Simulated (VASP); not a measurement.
# Rb2O (Fm-3m) in VASP: further runs

One crystal, Rb2O, is run at these levels: PBE; tasks: single point.

Program: VASP 6.6.1. These are calculated values, not measurements. Logs are shortened: lines on timing, memory, paths and dates and some standing lists are left out, and cuts for length are marked.

## Step 1: The structure

The structure is cubic, space group Fm-3m (No. 225). The conventional cell has a = 6.740 Å, b = 6.740 Å, c = 6.740 Å, α = 90.00°, β = 90.00°, γ = 90.00°. Rb (site symmetry -43m) is surrounded by 4 O at 2.92 Å. O (site symmetry m-3m) has 8 Rb at 2.92 Å as nearest neighbours.

## Step 2: Single point, PBE

INCAR

```
SYSTEM = Rb2O
PREC = Accurate
ENCUT = 450
EDIFF = 1E-6
ISMEAR = 0
SIGMA = 0.02
LREAL = .FALSE.
LASPH = .TRUE.
NELM = 100
ALGO = Fast
ISIF = 2
LWAVE = .FALSE.
LCHARG = .FALSE.
GGA = PE
NBANDS = 19
```

KPOINTS

```
Automatic mesh
0
G
  3 3 3
  0 0 0
```

POSCAR

```
Rb2O
1.0
    0.0000000000      3.3700000000      3.3700000000
    3.3700000000      0.0000000000      3.3700000000
    3.3700000000      3.3700000000      0.0000000000
Rb O
2 1
Direct
    0.7500000000      0.7500000000      0.7500000000
    0.2500000000      0.2500000000      0.2500000000
    0.0000000000      0.0000000000      0.0000000000
```

Potentials or basis: VASP PAW PBE potentials, release 64 (Rb_sv_GW, O_GW).

On the command line:

```bash
cat potpaw_PBE.64/Rb_sv_GW/POTCAR potpaw_PBE.64/O_GW/POTCAR > POTCAR
mpirun -np 1 vasp_std > vasp.out
```

OUTCAR:

```text
SYSTEM = Rb2O
   PREC = Accurate
   ENCUT = 450
   EDIFF = 1E-6
   ISMEAR = 0
   LREAL = .FALSE.
   LASPH = .TRUE.
   NELM = 100
   ISIF = 2
   GGA = PE

 ion  position               nearest neighbor table
   1  0.750  0.750  0.750-   2 3.37   2 3.37   2 3.37   2 3.37   2 3.37   2 3.37
   2  0.250  0.250  0.250-   1 3.37   1 3.37   1 3.37   1 3.37   1 3.37   1 3.37
   3  0.000  0.000  0.000-

  LATTYP: Found a face centered cubic cell.
 ALAT       =     6.7400000000

  Lattice vectors:

 A1 = (   0.0000000000,   3.3700000000,   3.3700000000)
 A2 = (   3.3700000000,   0.0000000000,   3.3700000000)
 A3 = (   3.3700000000,   3.3700000000,   0.0000000000)

Analysis of symmetry for initial positions (statically):
=====================================================================
 Subroutine PRICEL returns:
 Original cell was already a primitive cell.

 Routine SETGRP: Setting up the symmetry group for a
 face centered cubic supercell.

 Subroutine GETGRP returns: Found 48 space group operations
 (whereof 48 operations were pure point group operations)
 out of a pool of 48 trial point group operations.

The static configuration has the point symmetry O_h .

Analysis of symmetry for dynamics (positions and initial velocities):
=====================================================================
 Subroutine PRICEL returns:
 Original cell was already a primitive cell.

 Routine SETGRP: Setting up the symmetry group for a
 face centered cubic supercell.

 Subroutine GETGRP returns: Found 48 space group operations
 (whereof 48 operations were pure point group operations)
 out of a pool of 48 trial point group operations.

The dynamic configuration has the point symmetry O_h .

 Subroutine INISYM returns: Found 48 space group operations
 (whereof 48 operations are pure point group operations),
 and found     1 'primitive' translations

----------------------------------------------------------------------------------------

                                     Primitive cell

  volume of cell :      76.5455

  direct lattice vectors                    reciprocal lattice vectors
     0.000000000  3.370000000  3.370000000    -0.148367953  0.148367953  0.148367953
     3.370000000  0.000000000  3.370000000     0.148367953 -0.148367953  0.148367953
     3.370000000  3.370000000  0.000000000     0.148367953  0.148367953 -0.148367953

  length of vectors
     4.765899705  4.765899705  4.765899705     0.256980832  0.256980832  0.256980832

  position of ions in fractional coordinates (direct lattice)
     0.750000000  0.750000000  0.750000000
     0.250000000  0.250000000  0.250000000
     0.000000000  0.000000000  0.000000000

  ion indices of the primitive-cell ions
   primitive index   ion index
                 1           1
                 2           2
                 3           3

----------------------------------------------------------------------------------------

 KPOINTS: Automatic mesh

Automatic generation of k-mesh.
 Grid dimensions read from file:
 generate k-points for:    3    3    3

 Generating k-lattice:

  Cartesian coordinates                     Fractional coordinates (reciprocal lattice)
    -0.049455984  0.049455984  0.049455984     0.333333333  0.000000000  0.000000000
     0.049455984 -0.049455984  0.049455984     0.000000000  0.333333333  0.000000000
     0.049455984  0.049455984 -0.049455984     0.000000000  0.000000000  0.333333333

  Length of vectors
     0.085660277  0.085660277  0.085660277

  Shift w.r.t. Gamma in fractional coordinates (k-lattice)
     0.000000000  0.000000000  0.000000000

 Subroutine IBZKPT returns following result:
 ===========================================

 Found      4 irreducible k-points:

 Following reciprocal coordinates:
            Coordinates               Weight
  0.000000  0.000000  0.000000      1.000000
  0.333333  0.000000  0.000000      8.000000
  0.333333  0.333333  0.000000      6.000000
 -0.333333  0.333333  0.000000     12.000000
   k-points           NKPTS =      4   k-points in BZ     NKDIM =      4   number of bands    NBANDS=     19
   number of dos      NEDOS =    301   number of ions     NIONS =      3
   total plane-waves  NPLWV =  46656
   dimension x,y,z NGX =    36 NGY =   36 NGZ =   36
   dimension x,y,z NGXF=    72 NGYF=   72 NGZF=   72
   ions per type =               2   1
   NGX,Y,Z   is equivalent  to a cutoff of  12.56, 12.56, 12.56 a.u.
   NGXF,Y,Z  is equivalent  to a cutoff of  25.12, 25.12, 25.12 a.u.
 SYSTEM =  Rb2O
   PREC   = accura    normal or accurate (medium, high low for compatibility)
   ISTART =      0    job   : 0-new  1-cont  2-samecut
   ICHARG =      2    charge: 1-file 2-atom 10-const
   ISPIN  =      1    spin polarized calculation?
   LNONCOLLINEAR =      F non collinear calculations
   LSORBIT =      F    spin-orbit coupling
   LASPH  =      T    aspherical Exc in radial PAW
   ENCUT  =  450.0 eV  33.07 Ry    5.75 a.u.   8.24  8.24  8.24*2*pi/ulx,y,z
   NELM   =    100;   NELMIN=  2; NELMDL= -5     # of ELM steps
   EDIFF  = 0.1E-05   stopping-criterion for ELM
   LREAL  =      F    real-space projection
   EDIFFG = 0.1E-04   stopping-criterion for IOM
   NSW    =      0    number of steps for IOM
   IBRION =     -1    ionic relax: 0-MD 1-quasi-New 2-CG
   NFREE  =      0    steps in history (QN), initial steepest desc. (CG)
   ISIF   =      2    stress and relaxation
   ISYM   =      2    0-nonsym 1-usesym 2-fastsym
   POTIM  = 0.5000    time-step for ionic-motion
   TEBEG  =    0.0;   TEEND  =   0.0 temperature during run
   PSTRESS=    0.0 pullay stress
   NELECT =      24.0000    total number of electrons
   NUPDOWN=      -1.0000    fix difference up-down
   EMIN   =  10.00;   EMAX   =-10.00  energy-range for DOS
   EFERMI =   0.00;   METHOD = LEGACY
   ISMEAR =     0;   SIGMA  =   0.02  broadening in eV -4-tet -1-fermi 0-gaus
   EFERMI_NEDOS =   21; number of points for ismear=-14 and -15
   IALGO  =     68    algorithm
   IMIX   =      4    mixing-type and parameters
     AMIX     =   0.40;   BMIX     =  1.00
     AMIX_MAG =   1.60;   BMIX_MAG =  1.00
  volume/ion in A,a.u.               =      25.52       172.18
  Fermi-wavevector in a.u.,A,eV,Ry     =   1.112172  2.101701 16.829412  1.236927
  Thomas-Fermi vector in A             =   2.248743
   LORBIT       =      0    0 simple, 1 ext, 2 COOP (PROOUT), +10 PAW based schemes
   GGA     = PE    functional components
   LHFCALC =     F    Hartree Fock is set to
   AEXX    =    0.0000 exact exchange contribution
   IVDW    =     0    specifies the selected vdW correction
   LEPSILON=     F    determine dielectric tensor
   LRPA    =     F    only Hartree local field effects (RPA)
 non-spin polarized calculation
 RMM-DIIS sequential band-by-band and
 Gauss-broadening in eV      SIGMA  =   0.02
  energy-cutoff  :      450.00
  volume of cell :       76.55
 maximum number of plane-waves:      1668
 NGX is ok and might be reduce to    36
   NGX = 17   NGY = 17   NGZ = 17

 number of electron      24.0000004 magnetization

 Free energy of the ion-electron system (eV)
  ---------------------------------------------------
  ext. energy  EPLUGINS =         0.00000000
  ---------------------------------------------------
  free energy    TOTEN  =       -14.02869894 eV

  energy without entropy =      -14.02869894  energy(sigma->0) =      -14.02869894

 E-fermi :   2.3426     XC(G=0):  -8.4027

 val. band max:        2.2478694608   @ k =   0.3333   0.3333   0.0000
 cond. band min:       3.8842663798   @ k =   0.0000   0.0000   0.0000
 fundamental gap:      1.6363969191
 Fermi energy:         2.3426169839

 k-point     1 :       0.0000    0.0000    0.0000
  band No.  band energies     occupation
      1     -24.4743      2.00000
      2     -23.9747      2.00000
      3     -12.0142      2.00000
      4      -8.8188      2.00000
      5      -8.8188      2.00000
      6      -8.8188      2.00000
      7      -7.8226      2.00000
      8      -7.8226      2.00000
      9      -7.8226      2.00000
     10       1.7205      2.00000
     11       1.7205      2.00000
     12       1.7205      2.00000
     13       3.8843      0.00000
     14       6.8823      0.00000
     15       6.8823      0.00000
     16       8.3760      0.00000
     17       8.3760      0.00000
     18       8.3760      0.00000
     19      14.2505      0.00000

 k-point     2 :       0.3333    0.0000    0.0000
  band No.  band energies     occupation
      1     -24.3451      2.00000
      2     -24.0955      2.00000
      3     -12.1562      2.00000
      4      -8.6674      2.00000
      5      -8.6236      2.00000
      6      -8.6236      2.00000
      7      -8.1308      2.00000
      8      -8.1308      2.00000
      9      -8.0075      2.00000
     10       1.9037      2.00000
     11       2.0122      2.00000
     12       2.0122      2.00000
     13       5.5861      0.00000
     14       7.8439      0.00000
     15       7.8439      0.00000
     16       7.8612      0.00000
     17       9.2781      0.00000
     18       9.2781      0.00000
     19      11.6796      0.00000

 k-point     3 :       0.3333    0.3333    0.0000
  band No.  band energies     occupation
      1     -24.3404      2.00000
      2     -24.0919      2.00000
      3     -12.2249      2.00000
      4      -9.0377      2.00000
      5      -9.0377      2.00000
      6      -8.6941      2.00000
      7      -7.8629      2.00000
      8      -7.6908      2.00000
      9      -7.6908      2.00000
     10       1.5312      2.00000
     11       2.2479      2.00000
     12       2.2479      2.00000
     13       5.5960      0.00000
     14       6.7630      0.00000
     15       7.6372      0.00000
     16       9.1512      0.00000
     17       9.4384      0.00000
     18       9.4384      0.00000
     19       9.8731      0.00000

 k-point     4 :      -0.3333    0.3333    0.0000
  band No.  band energies     occupation
      1     -24.2150      2.00000
      2     -24.2143      2.00000
      3     -12.2786      2.00000
      4      -9.1072      2.00000
      5      -8.8197      2.00000
      6      -8.5832      2.00000
      7      -8.0449      2.00000
      8      -7.9713      2.00000
      9      -7.5765      2.00000
     10       2.0096      2.00000
     11       2.2011      2.00000
     12       2.2378      2.00000
     13       5.4198      0.00000
     14       7.7947      0.00000
     15       8.5248      0.00000
     16       9.0290      0.00000
     17       9.1223      0.00000
     18       9.3751      0.00000
     19      10.9616      0.00000

------------------------ aborting loop because EDIFF is reached ----------------------------------------

  FORCE on cell =-STRESS in cart. coord.  units (eV):
  Direction    XX          YY          ZZ          XY          YZ          ZX
  --------------------------------------------------------------------------------------
  -------------------------------------------------------------------------------------
  Total        0.4231946      0.4231946      0.4231946     -0.0000000      0.0000000     -0.0000000
  in kB        8.8579041      8.8579041      8.8579041     -0.0000000      0.0000000     -0.0000000
  external PRESSURE =       8.8579041 kB  Pullay stress =       0.0000000 kB

 VOLUME and BASIS-vectors are now :
 -----------------------------------------------------------------------------
  energy-cutoff  :      450.00
  volume of cell :       76.55
      direct lattice vectors                 reciprocal lattice vectors
     0.000000000  3.370000000  3.370000000    -0.148367953  0.148367953  0.148367953
     3.370000000  0.000000000  3.370000000     0.148367953 -0.148367953  0.148367953
     3.370000000  3.370000000  0.000000000     0.148367953  0.148367953 -0.148367953

 POSITION                                       TOTAL-FORCE (eV/Angst)
 -----------------------------------------------------------------------------------
      5.05500      5.05500      5.05500        -0.000000     -0.000000     -0.000000
      1.68500      1.68500      1.68500         0.000000      0.000000      0.000000
      0.00000      0.00000      0.00000        -0.000000     -0.000000     -0.000000
 -----------------------------------------------------------------------------------
    total drift:                                0.000000      0.000000      0.000000

  FREE ENERGIE OF THE ION-ELECTRON SYSTEM (eV)
  ---------------------------------------------------
  free  energy   TOTEN  =       -14.0286989382 eV

  energy  without entropy=      -14.0286989382  energy(sigma->0) =      -14.02869894
```

It took 32 s on 1 thread of Intel Xeon Platinum 8488C (Sapphire Rapids), shared host; peak memory 0.2 GiB.

What came out:

| Item | Value |
| --- | --- |
| Free energy | -14.0287 eV |
| Band gap on the k mesh | 1.64 eV, indirect (least direct gap 2.16 eV) |

Caveat: the k mesh is coarse (spacing up to 0.54 Å⁻¹), so the values aren't converged; the cutoff is under 1.25 times the usual one of these potentials, so pressure, stress and relaxed cells hold a basis-set (Pulay) error; an odd mesh through Γ misses points on the zone boundary, where band edges often lie.

## Step 3: Single point, PBE

INCAR

```
ALGO     = Normal         # electronic algorithm
EDIFF    = 1E-6           # SCF threshold, eV
ENCUT    = 500            # plane-wave cutoff, eV
GGA      = PE             # functional
ISIF     = 2              # what is computed and relaxed
ISMEAR   = 0              # smearing method
LASPH    = T              # aspherical terms in the spheres
LCHARG   = T              # write CHGCAR
LELF     = T              # ELF
LREAL    = F              # projectors in reciprocal space
LVHAR    = T            
LWAVE    = F              # write WAVECAR
NELM     = 80             # most SCF steps
PREC     = Accurate       # precision mode
SIGMA    = 0.02           # smearing width, eV
```

KPOINTS

```
k-points
0
Gamma
  3 3 3
```

POSCAR is that of step 2.

Potentials or basis: VASP PAW PBE potentials, release 64 (Rb_sv_GW, O_GW).

On the command line:

```bash
cat potpaw_PBE.64/Rb_sv_GW/POTCAR potpaw_PBE.64/O_GW/POTCAR > POTCAR
mpirun -np 1 vasp_std > vasp.out
```

OUTCAR:

```text
EDIFF = 1E-6
   ENCUT = 500
   GGA = PE
   ISIF = 2
   ISMEAR = 0
   LASPH = T
   LREAL = F
   NELM = 80
   PREC = Accurate

 ion  position               nearest neighbor table
   1  0.750  0.750  0.750-   2 3.37   2 3.37   2 3.37   2 3.37   2 3.37   2 3.37
   2  0.250  0.250  0.250-   1 3.37   1 3.37   1 3.37   1 3.37   1 3.37   1 3.37
   3  0.000  0.000  0.000-

  LATTYP: Found a face centered cubic cell.
 ALAT       =     6.7400000000

  Lattice vectors:

 A1 = (   0.0000000000,   3.3700000000,   3.3700000000)
 A2 = (   3.3700000000,   0.0000000000,   3.3700000000)
 A3 = (   3.3700000000,   3.3700000000,   0.0000000000)

Analysis of symmetry for initial positions (statically):
=====================================================================
 Subroutine PRICEL returns:
 Original cell was already a primitive cell.

 Routine SETGRP: Setting up the symmetry group for a
 face centered cubic supercell.

 Subroutine GETGRP returns: Found 48 space group operations
 (whereof 48 operations were pure point group operations)
[... 143 lines left out ...]

  energy without entropy =      -14.03484459  energy(sigma->0) =      -14.03484459

 E-fermi :   2.3560     XC(G=0):  -8.4026

 val. band max:        2.2451832553   @ k =   0.3333   0.3333   0.0000
 cond. band min:       3.8845949118   @ k =   0.0000   0.0000   0.0000
 fundamental gap:      1.6394116565
 Fermi energy:         2.3560395818

 k-point     1 :       0.0000    0.0000    0.0000
  band No.  band energies     occupation
      1     -24.4745      2.00000
      2     -23.9749      2.00000
      3     -12.0191      2.00000
      4      -8.8187      2.00000
      5      -8.8187      2.00000
      6      -8.8187      2.00000
[... 53 lines left out ...]
      3     -12.2825      2.00000
      4      -9.1072      2.00000
      5      -8.8197      2.00000
      6      -8.5835      2.00000
[... 8 lines left out ...]
     15       8.5250      0.00000
     16       9.0295      0.00000

------------------------ aborting loop because EDIFF is reached ----------------------------------------

  FORCE on cell =-STRESS in cart. coord.  units (eV):
  Direction    XX          YY          ZZ          XY          YZ          ZX
  --------------------------------------------------------------------------------------
  -------------------------------------------------------------------------------------
  Total        0.6684330      0.6684330      0.6684330     -0.0000000      0.0000000      0.0000000
  in kB       13.9910003     13.9910003     13.9910003     -0.0000000      0.0000000      0.0000000
  external PRESSURE =      13.9910003 kB  Pullay stress =       0.0000000 kB

 VOLUME and BASIS-vectors are now :
 -----------------------------------------------------------------------------
  energy-cutoff  :      500.00
  volume of cell :       76.55
      direct lattice vectors                 reciprocal lattice vectors
     0.000000000  3.370000000  3.370000000    -0.148367953  0.148367953  0.148367953
     3.370000000  0.000000000  3.370000000     0.148367953 -0.148367953  0.148367953
     3.370000000  3.370000000  0.000000000     0.148367953  0.148367953 -0.148367953

 POSITION                                       TOTAL-FORCE (eV/Angst)
 -----------------------------------------------------------------------------------
      5.05500      5.05500      5.05500         0.000000      0.000000     -0.000000
      1.68500      1.68500      1.68500        -0.000000      0.000000      0.000000
      0.00000      0.00000      0.00000         0.000000     -0.000000      0.000000
 -----------------------------------------------------------------------------------
    total drift:                                0.000000      0.000000      0.000000

  FREE ENERGIE OF THE ION-ELECTRON SYSTEM (eV)
  ---------------------------------------------------
  free  energy   TOTEN  =       -14.0348445926 eV

  energy  without entropy=      -14.0348445926  energy(sigma->0) =      -14.03484459
```

stdout:

```text
POSCAR found type information on POSCAR RbO
 POSCAR found :  2 types and       3 ions
 scaLAPACK will be used
 LDA part: xc-table for (Slater+PW92), standard interpolation
 POSCAR, INCAR and KPOINTS ok, starting setup
 FFT: planning ... GRIDC
 FFT: planning ... GRID_SOFT
 FFT: planning ... GRID
 WAVECAR not read
 entering main loop
```

Run time: 13 s. Hardware: 1 thread of Intel Xeon 6975P-C (Granite Rapids), shared host; peak memory 0.19 GiB.

What came out:

```yaml
Free_energy: -14.0348 eV
Pressure: 1.4 GPa
Band_gap_on_the_k_mesh: 1.64 eV, indirect (least direct gap 2.17 eV)
```

Caveat: the k mesh is coarse (spacing up to 0.54 Å⁻¹), so the values aren't converged; the cutoff is under 1.25 times the usual one of these potentials, so pressure, stress and relaxed cells hold a basis-set (Pulay) error; an odd mesh through Γ misses points on the zone boundary, where band edges often lie.
